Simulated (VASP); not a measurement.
# CdSe (Cadmoselite): equation of state with PBE

Crystal: CdSe (Cadmoselite).

```xyz
4
Lattice="4.3000 0.0000 0.0000 -2.1500 3.7239 0.0000 0.0000 0.0000 7.0200" Properties=species:S:1:pos:R:3 pbc="T T T"
Cd    2.1500    1.2413    3.5100
Cd    0.0000    2.4826    0.0000
Se    2.1500    1.2413    6.2127
Se    0.0000    2.4826    2.7027
```

```json
{"Program": "VASP 6.6.1", "Task": "equation of state", "Functional": "PBE", "Potentials or basis": "VASP PAW PBE potentials, release 64 (Cd, Se)", "Cutoff": "520 eV", "k mesh": "7 × 7 × 4", "Occupations": "fermi-dirac, width 0.05 eV", "Spin": "no spin polarisation", "Further INCAR settings": "ALGO = Normal; EDIFF = 1e-07; NBANDS = 26"}
```

* Equilibrium volume: 29.98 Å³/atom (rough: see the caveat)
* Bulk modulus at fixed shape and positions: 44 GPa (rough)

Energy against volume, from the lowest point:
```csv
volume (Å³/atom),energy (meV/atom)
26.416,74.47
26.978,50.72
27.540,32.16
28.102,18.27
28.665,8.55
29.227,2.59
29.789,0.00
```

All runs of the series together: 7.1 min on 1 thread of Intel(R) Xeon(R) Platinum 8488C (Sapphire Rapids), with other jobs on the host.

Caveat: the minimum lies near or beyond the end of the volumes run; the cell was scaled at fixed shape and fractional positions, which overstates the stiffness of a crystal with free parameters, most of all of layers and chains.
